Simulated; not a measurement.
# CaO: changes ranked by their effect on the pressure

```xyz
2
Lattice="0.0000 2.4490 2.4490 2.4490 0.0000 2.4490 2.4490 2.4490 0.0000" Properties=species:S:1:pos:R:3 pbc="T T T"
Ca    0.0000    0.0000    0.0000
O     2.4490    2.4490    2.4490
```

Atoms are numbered in the order listed.

The cell comes from COD entry 9006719, which wasn't checked; take it as a given geometry. It was measured hot, at 1427 K.

The calculation used DFT, PBE, all-electron LAPW, scalar-relativistic.

Numerical set-up: a Γ-centred 9×9×9 k mesh, Fermi–Dirac smearing of 0.03 eV, basis error target 0.25 meV/atom, no spin polarisation.

In this reference run the pressure is -4.0 GPa (positive in compression). Each change below is made alone, on the same k mesh, with fractional coordinates held unless an atom is moved; x, y and z are the Cartesian axes.

Task: One change shifts the pressure by +2.3 GPa. Which?
A. no relativity
B. functional lda
C. functional r2scan
D. volume scaled by 1.025
E. volume scaled by 0.975
F. functional pbesol

Result: E. The others give: functional r2scan, -2.5 GPa; functional pbesol, -3.9 GPa; functional lda, -7.8 GPa; volume scaled by 1.025, -2.0 GPa; no relativity, +0.1 GPa.

Cost: 7 timed runs behind this (inputs of 2 atoms) needed 1.9 to 11 s of wall time each (median 7.2 s), on one thread (processor not recorded). The program was a development build.
